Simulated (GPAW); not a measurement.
# TiSe2 (P-3m1) in GPAW: notebook

Aim: see how the results for TiSe2 move with the level of theory and the settings. Levels: TASK, optB88-vdW, LDA. Tasks: band structure.

The COD entry that gives the cell may itself be a prediction, so a difference from it is no test against experiment.

All numbers are computed with GPAW 26.7.0; they aren't measurements. Logs are shortened: lines on timing, memory, paths and dates and some standing lists are left out, and cuts for length are marked. The log counts tension as positive stress, the text compression.

### 1 The structure

It takes space group P-3m1 (No. 164, trigonal). Conventional cell: a = 3.536 Å, b = 3.536 Å, c = 6.004 Å, α = 90.00°, β = 90.00°, γ = 120.00°. Around Se (site symmetry 3m) lie 3 Ti at 2.55 Å. Ti (site symmetry -3m) is surrounded by 6 Se at 2.55 Å.

### 2 Band structure, TASK, spin-orbit coupling, no magnetisation

Input file run.py:

```python
import numpy as np
from ase.dft.bandgap import bandgap
from ase.io import read, write
from ase.units import GPa
from gpaw import GPAW, PW
from gpaw.spinorbit import soc_eigenstates

atoms = read('TiSe2.cif')

calc = GPAW(mode=PW(600),
            xc='MGGA_X_TASK+LDA_C_PW',
            kpts={'size': (6, 6, 3), 'gamma': True},
            occupations={'name': 'fermi-dirac', 'width': 0.05},
            nbands=24,
            convergence={'density': 1e-05, 'energy': 1e-05},
            maxiter=150,
            txt='gpaw.txt')
atoms.calc = calc
energy = atoms.get_potential_energy()
forces = atoms.get_forces()
stress = atoms.get_stress()
calc.write('gs.gpw')
write('result.traj', atoms)
print(f'Energy: {energy:.6f} eV')
print('Forces (eV/A):')
print(forces.round(4))
print('Stress (GPa):', (stress / GPa).round(3))
print('Fermi level:', round(calc.get_fermi_level(), 4), 'eV')
print(f'Gap: {bandgap(calc)[0]:.4f} eV, direct: {bandgap(calc, direct=True)[0]:.4f} eV')

path = atoms.cell.bandpath('GMKGALHA,LM,KH', npoints=60, eps=1e-4)
bs_calc = calc.fixed_density(kpts=path, symmetry='off', nbands=38,
                             convergence={'bands': 'CBM+6.0', 'eigenstates': 1e-6}, txt='bands.txt')
bs = bs_calc.band_structure()
bs.write('bs.json')
print(f'Gap on the path: {bandgap(bs_calc)[0]:.4f} eV')

soc = soc_eigenstates(bs_calc, theta=90, phi=45, ignore_xc_potential=True)
np.savetxt('soc_bands.dat', soc.eigenvalues(), fmt='%.4f')
mesh = soc_eigenstates('gs.gpw', theta=90, phi=45, ignore_xc_potential=True)
np.savetxt('soc_mesh.dat', mesh.eigenvalues(), fmt='%.4f')
print('Fermi level with spin-orbit coupling:', round(mesh.fermi_level, 4), 'eV')
```

Input file TiSe2.cif:

```cif
data_TiSe2
_cell_length_a 3.53600000
_cell_length_b 3.53600000
_cell_length_c 6.00400000
_cell_angle_alpha 90.00000000
_cell_angle_beta 90.00000000
_cell_angle_gamma 120.00000000
_space_group_name_H-M_alt 'P-3m1'
_space_group_name_Hall '-P 3 2"'
_space_group_IT_number 164
loop_
_space_group_symop_operation_xyz
'x,y,z'
'-x,-y,-z'
'-y,x-y,z'
'y,-x+y,-z'
'-x+y,-x,z'
'x-y,x,-z'
'y,x,-z'
'-y,-x,z'
'x-y,-y,-z'
'-x+y,y,z'
'-x,-x+y,-z'
'x,x-y,z'
loop_
_atom_site_label
_atom_site_type_symbol
_atom_site_symmetry_multiplicity
_atom_site_Wyckoff_symbol
_atom_site_fract_x
_atom_site_fract_y
_atom_site_fract_z
_atom_site_occupancy
Se1 Se 2 d 0.6666666667 0.3333333333 0.7448000000 1
Ti1 Ti 1 a 0.0000000000 0.0000000000 0.0000000000 1
```

Potentials or basis: GPAW PAW data sets (gpaw-data 1.2.1), pw.

Command:

```
$ OMP_NUM_THREADS=1 python run.py
```

gpaw.txt:

```text
__  _  _
 | _ |_)|_||  |
 |__||  | ||/\| - 26.7.0

Input parameters:
  mode=PW(ecut=600.0),
  convergence={'density': 1e-05, 'energy': 1e-05},
  kpts=MonkhorstPack(size=(6, 6, 3), gamma=True),
  maxiter=150,
  nbands=24,
  occupations=Occupations(name='fermi-dirac', width=0.05),
  xc=XC(name='MGGA_X_TASK+LDA_C_PW')

Diagonalizing LCAO Hamiltonian
Converting LCAO to pw mode

            Se

         Se

       Ti

Atoms  # Å, Bohr magnetons
|   | symbol |         x |        y |        z |    initial magnetic moments |
|---|--------|-----------|----------|----------|-----------------------------|
| 0 |     Se |  1.768000 | 1.020755 | 4.471779 | ( 0.0000,  0.0000,  0.0000) |
| 1 |     Se | -0.000000 | 2.041511 | 1.532221 | ( 0.0000,  0.0000,  0.0000) |
| 2 |     Ti |  0.000000 | 0.000000 | 0.000000 | ( 0.0000,  0.0000,  0.0000) |

Unit cell  # Å
| periodic |         x |        y |        z |  lengths |     angles |
|----------|-----------|----------|----------|----------|------------|
|      yes |  3.536000 | 0.000000 | 0.000000 | 3.536000 |  90.000000 |
|      yes | -1.768000 | 3.062266 | 0.000000 | 3.536000 |  90.000000 |
|      yes |  0.000000 | 0.000000 | 6.004000 | 6.004000 | 120.000000 |

Number of symmetries: 12
Symmetry operations  # r_c * U_cc + t_c -> r_c
|    | kind |            matrix            |
|----|------|------------------------------|
|  0 |  σ   |  1, 1, 0,  0,-1, 0,  0, 0, 1 |
|  1 |  S6  |  1, 1, 0, -1, 0, 0,  0, 0,-1 |
|  2 |  E   |  1, 0, 0,  0, 1, 0,  0, 0, 1 |
|  3 |  C2  |  1, 0, 0, -1,-1, 0,  0, 0,-1 |
|  4 |  C2  |  0, 1, 0,  1, 0, 0,  0, 0,-1 |
|  5 |  C3  |  0, 1, 0, -1,-1, 0,  0, 0, 1 |
|  6 |  S6  |  0,-1, 0,  1, 1, 0,  0, 0,-1 |
|  7 |  σ   |  0,-1, 0, -1, 0, 0,  0, 0, 1 |
|  8 |  σ   | -1, 0, 0,  1, 1, 0,  0, 0, 1 |
|  9 |  i   | -1, 0, 0,  0,-1, 0,  0, 0,-1 |
| 10 |  C3  | -1,-1, 0,  1, 0, 0,  0, 0, 1 |
| 11 |  C2  | -1,-1, 0,  0, 1, 0,  0, 0,-1 |

BZ-sampling:
  Number of BZ points: 108
  Number of IBZ points: 17

  Monkhorst-Pack size: [6, 6, 3]
  Monkhorst-Pack shift: [0.08333333333333333, 0.08333333333333333, 0.0]

K-points  # in reciprocal-cell coordinates
|     |                                coordinates |     weight |
|-----|--------------------------------------------|------------|
|   0 | (  0.00000000,   0.00000000,   0.00000000) | 0.00925926 |
|   1 | (  0.00000000,   0.00000000,   0.33333333) | 0.01851852 |
|   2 | (  0.16666667,   0.00000000,  -0.33333333) | 0.05555556 |
|   3 | (  0.16666667,   0.00000000,   0.00000000) | 0.05555556 |
|   4 | (  0.16666667,   0.00000000,   0.33333333) | 0.05555556 |
|   5 | (  0.33333333,  -0.16666667,   0.00000000) | 0.05555556 |
|   6 | (  0.33333333,  -0.16666667,   0.33333333) | 0.11111111 |
|   7 | (  0.33333333,   0.00000000,  -0.33333333) | 0.05555556 |
|   8 | (  0.33333333,   0.00000000,   0.00000000) | 0.05555556 |
|   9 | (  0.33333333,   0.00000000,   0.33333333) | 0.05555556 |
| ... |                                            |            |
|  16 | (  0.50000000,   0.50000000,   0.33333333) | 0.05555556 |

Plane wave coefficients: 2193
Cutoff: 600.0 eV

Spin-components: 1 (collinear spins)
Bands:           24
Projectors:      16
Spin-degeneracy: 2
Datatype:        complex128

Parallelization:
  kpt:    1
  domain: 1
  band:   1

Density:
  Valence electrons: 24.0
  Components: 1
  Grid points: [20 20 35]
  Charge: 0.0  # |e|

Potential:
  Grid points: [20 20 35]

species:
  Se:
    name:    Selenium
    Z:       34.0
    valence: 6
    core:    28
    charge:  0.0  # [|e|]
    compensation charges:
      type: gauss
      rc: 0.27  # [Å]
      lmax: 2
    cutoffs:
      filter: 1.77  # [Å]
      core: 2.67  # [Å]
    projectors
    | kind |    occ | energy [eV] | rcut [Å] |
    |------|--------|-------------|----------|
    |   4s |  2.000 |     -17.277 |    0.847 |
    |   4p |  4.000 |      -6.512 |    1.005 |
    |    s |        |       9.935 |    0.847 |
    |    p |        |      20.699 |    1.005 |
    |    d |        |       0.000 |    0.847 |

    Using partial waves for Se as LCAO basis

  Ti:
    name:    Titanium
    Z:       22.0
    valence: 12
    core:    10
    charge:  0.0  # [|e|]
    compensation charges:
      type: gauss
      rc: 0.38  # [Å]
      lmax: 2
    cutoffs:
      filter: 2.23  # [Å]
      core: 1.02  # [Å]
    projectors
    | kind |    occ | energy [eV] | rcut [Å] |
    |------|--------|-------------|----------|
    |   3s |  2.000 |     -62.623 |    1.270 |
    |   4s |  2.000 |      -4.466 |    1.270 |
    |   3p |  6.000 |     -38.862 |    1.058 |
    |   4p |  0.000 |      -1.466 |    1.058 |
    |   3d |  2.000 |      -4.258 |    1.058 |
    |    d |        |      22.953 |    1.058 |

    Using partial waves for Ti as LCAO basis

Reference energy: -155431.078543  # eV

eigensolver:
  PPCG
  Converge bands: occupied
  niter=2

density mixing:
  MSR1-Mixer
  Pratt-step length: 0.05
  Maximum mixing coefficient: 0.75
  Old densities: 10
  SVD Regularization: 0.005
  Good broyden scale: 1.0
  Trust region scale: 1.0
  Backstep threshold: 4.0
  History deletion threshold: 6.0
  Fourier metric: weight=20.0, sigma=0.015

occupation numbers:
  Fermi-Dirac:
    width: 0.0500  # eV

poisson solver:
  ecut: 4800.0  # eV

xc functional:
  name: MGGA_X_TASK+LDA_C_PW with 2 nearest neighbor stencil

convergence criteria:
- Maximum integral of absolute [dens]ity change: 1e-05 electrons / valence electron
- Maximum [total energy] change in last 3 cyles: 1e-05 eV / valence electron
- Maximum integral of absolute [eigenst]ate change: 4e-08 eV^2 / valence electron
maximum number of iterations: 150

SCF iterations
|iter     | |      energy | eigst |  dens |
|---------|-|-------------|-------|-------|
|iter:   1| |   -9.289705 | -0.12 |       |
|iter:   2| |   13.438290 | -0.92 | -1.20 |
|iter:   3| |-23298.082952 | +4.15 | -1.00 |
|iter:   4| |   17.373334 | +1.85 | +0.81 |
|iter:   5| |   15.104815 | +1.19 | -0.24 |
|iter:   6| |   14.087620 | -0.59 | -1.23 |
|iter:   7| |   13.379410 | -1.57 | -1.42 |
|iter:   8| |   13.898655 | -2.31 | -1.08 |
|iter:   9| |   13.961122 | -2.14 | -1.39 |
|iter:  10| |   13.945629 | -3.01 | -2.28 |
|iter:  11| |   13.943803 | -3.79 | -2.44 |
|iter:  12| |   13.944073 | -4.65 | -2.77 |
|iter:  13| |   13.944088 | -5.44 | -2.72 |
|iter:  14| |   13.944049c| -4.97 | -2.86 |
|iter:  15| |   13.944022c| -5.76 | -3.47 |
|iter:  16| |   13.944012c| -6.02 | -3.75 |
|iter:  17| |   13.944013c| -7.55c| -4.40 |
|iter:  18| |   13.944015c| -7.70c| -4.60 |
|iter:  19| |   13.944015c| -7.99c| -5.23c|

Converged in 19 steps
Energy contributions relative to reference atoms: (reference = -155431.078543)

Energy contributions:
  Kinetic:          35.481058
  Coulomb:         -34.269488
  Zero:             -0.225691
  External:          0.000000
  Xc:               12.962630
  Entropy:          -0.008986
  Spinorbit:         0.000000
  ----------------------------
  Free energy:      13.939523
  Extrapolated:     13.944015

dipole moment: (-5.649541, -9.785292, -19.185432)  # |e|*Ang

Fermi level: 6.368
Eigenvalues  # (at kpt = [0.000, 0.000, 0.000])
| band index |      eig [eV] | occ [0-2] |
|------------|---------------|-----------|
|          0 |       -55.365 |     2.000 |
|        ... |               |           |
|          2 |       -30.302 |     2.000 |
|          3 |       -30.302 |     2.000 |
|          4 |        -9.102 |     2.000 |
|          5 |        -7.508 |     2.000 |
|          6 |         0.445 |     2.000 |
|          7 |         3.468 |     2.000 |
[... 8 lines left out ...]
|         16 |         9.707 |     0.000 |
|         17 |        13.370 |     0.000 |
|        ... |               |           |
|         23 |        19.821 |     0.000 |

No gap
No difference between direct/indirect transitions

Forces  # eV/Ang
|        x |       y |        z |
|----------|---------|----------|
|  0.00000 | 0.00000 |  0.17091 |  # Se   0
| -0.00000 | 0.00000 | -0.17091 |  # Se   1
| -0.00000 | 0.00000 |  0.00000 |  # Ti   2

Stress tensor  # eV/Ang^3
|         x |         y |         z |
|-----------|-----------|-----------|
| -0.054166 |  0.000000 |  0.000000 |
|  0.000000 | -0.054166 | -0.000000 |
|  0.000000 | -0.000000 | -0.051715 |

# Writing to gs.gpw (mode='')
```

bands.txt:

```text
Diagonalizing LCAO Hamiltonian
Converting LCAO to pw mode
convergence criteria:
- Maximum integral of absolute [eigenst]ate change: 1e-06 eV^2 / valence electron
maximum number of iterations: 150

SCF iterations
|iter     | |      energy | eigst |  dens |
|---------|-|-------------|-------|-------|
[... 66 lines left out ...]
         [0.5       , 0.        , 0.25      ],
         [0.5       , 0.        , 0.125     ],
         [0.5       , 0.        , 0.        ],
         [0.33333333, 0.33333333, 0.        ],
         [0.33333333, 0.33333333, 0.125     ],
         [0.33333333, 0.33333333, 0.25      ],
         [0.33333333, 0.33333333, 0.375     ],
         [0.33333333, 0.33333333, 0.5       ]])),
  maxiter=150,
  nbands=38,
  occupations=Occupations(name='fermi-dirac', width=0.05),
  symmetry=Symmetry(point_group=False, time_reversal=False),
  xc=XC(name='MGGA_X_TASK+LDA_C_PW')
```

Run time: 2.2 min. Hardware: 1 thread of Arm Neoverse V2, shared host; peak memory 0.43 GiB.

Results:

| Quantity | Value |
| --- | --- |
| Free energy | 13.9395 eV |
| Pressure | 8.5 GPa |
| Largest force | 0.171 eV/Å |
| Band gap along the path | none (metal or under the smearing width) |

Forces in eV/Å, atoms in the order of the input:
```
Se   0.000  0.000  0.171
Se   0.000  0.000 -0.171
Ti   0.000  0.000  0.000
```

Stress tensor (GPa, compression positive):
```
8.68 0.00 0.00
0.00 8.68 0.00
0.00 0.00 8.29
```

Levels at the corners of the path, in eV from the Fermi level:
```
point  band 21  band 22  band 23  band 24  band 25  band 26  band 27  band 28
    Γ     0.12     0.12     0.29     0.29     0.45     0.45     0.45     0.45
    M    -2.88    -2.88    -1.86    -1.86     0.14     0.14     1.37     1.37
    K    -3.09    -3.09    -2.88    -2.88     1.20     1.20     1.63     1.63
    Γ     0.12     0.12     0.29     0.29     0.45     0.45     0.45     0.45
    A    -0.26    -0.26     0.06     0.06     0.44     0.44     0.44     0.44
    L    -1.75    -1.75    -1.41    -1.41    -0.08    -0.08     1.37     1.37
    H    -2.66    -2.66    -2.62    -2.62     1.20     1.20     1.34     1.34
    A    -0.26    -0.26     0.06     0.06     0.44     0.44     0.44     0.44
    L    -1.75    -1.75    -1.41    -1.41    -0.08    -0.08     1.37     1.37
    M    -2.88    -2.88    -1.86    -1.86     0.14     0.14     1.37     1.37
    K    -3.09    -3.09    -2.88    -2.88     1.20     1.20     1.63     1.63
    H    -2.66    -2.66    -2.62    -2.62     1.20     1.20     1.34     1.34
```

Caveat: spin-orbit coupling was added after a scalar SCF, so levels and gaps hold it while energy, forces, pressure and moments don't; this program's spin-orbit splittings come out too wide for heavy elements; the PAW data sets were made with another functional, which shifts forces and pressure a little.

[end of part 1 of 2]
